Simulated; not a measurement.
SrWO₄ (I4_1/a) from a database structure was relaxed with 4 functionals, cell and atoms free, the symmetry of the start kept (meshes: PBE 6×6×6, r2SCAN 6×6×6, PBEsol 6×6×6, LDA 6×6×6). Calculated for a static, non-magnetic cell.

The PBEsol result:
Space group I4_1/a:1 (No. 88). a = 5.405 Å, b = 5.405 Å, c = 11.838 Å, α = 90.00°, β = 90.00°, γ = 90.00°

| atom | site | symmetry | x | y | z |
| --- | --- | --- | --- | --- | --- |
| Sr | 4a | -4.. | 0.0000 | 0.5000 | 0.2500 |
| W | 4b | -4.. | 0.5000 | 0.0000 | 0.2500 |
| O | 16f | 1 | 0.7357 | 0.3565 | 0.0835 |

It is tetragonal, I4_1/a (No. 88); a = 5.405 Å, c = 11.838 Å in the conventional setting, 14.41 Å³ an atom. Sr has 8 O at 2.56–2.59 Å; W has 4 O at 1.79 Å; O has 1 W at 1.79 Å and 2 Sr at 2.56–2.59 Å.

**Question.** Order the functionals by the relaxed volume, smallest first.
A. r2SCAN
B. PBE
C. PBEsol
D. LDA

**Answer.** D (13.75 Å³/atom), C (14.41 Å³/atom), A (14.67 Å³/atom), B (15.21 Å³/atom).

**Question.** How does the cell change with r2SCAN?

**Answer.** a = 5.431 Å, c = 11.935 Å; the volume differs by +1.8 % from PBEsol's. Sr has 8 O at 2.58–2.62 Å; W has 4 O at 1.79 Å; O has 1 W at 1.79 Å and 2 Sr at 2.58–2.62 Å.

**Question.** How does the cell change with LDA?

**Answer.** a = 5.338 Å, c = 11.580 Å; the volume differs by -4.6 % from PBEsol's. Sr is surrounded by 8 O at 2.51–2.55 Å; W is surrounded by 4 O at 1.78 Å; O is surrounded by 1 W at 1.78 Å and 2 Sr at 2.51–2.55 Å.

**Question.** Held at the r2SCAN cell, what mean stress do LDA and PBE find, and does its sign point to their own minimum?

**Answer.** Yes. LDA -4.58 GPa, and its relaxed volume is -6.2 % from r2SCAN's; PBE +4.32 GPa, and its relaxed volume is +3.7 % from r2SCAN's. Compression counts positive, so a positive stress asks for a larger cell.

Wall-clock times with 12 atoms in the input: LDA single point, 22 s; PBE band structure, 28 s; LDA relaxation, 1.7 min; PBE relaxation, 2.1 min; PBEsol relaxation, 2.1 min; r2SCAN relaxation, 3.2 min. They ran on 4 threads of Intel Xeon at 2.5 GHz (Skylake/Cascade Lake). Launch command: `dft run input.yaml --threads 4 --pin off --max-ram 7372MiB --backend cpu --events-out ev --progress --plain --runs-dir out`. Each time covers all that its run computed. The hosts were shared with other jobs. The program was a development build.
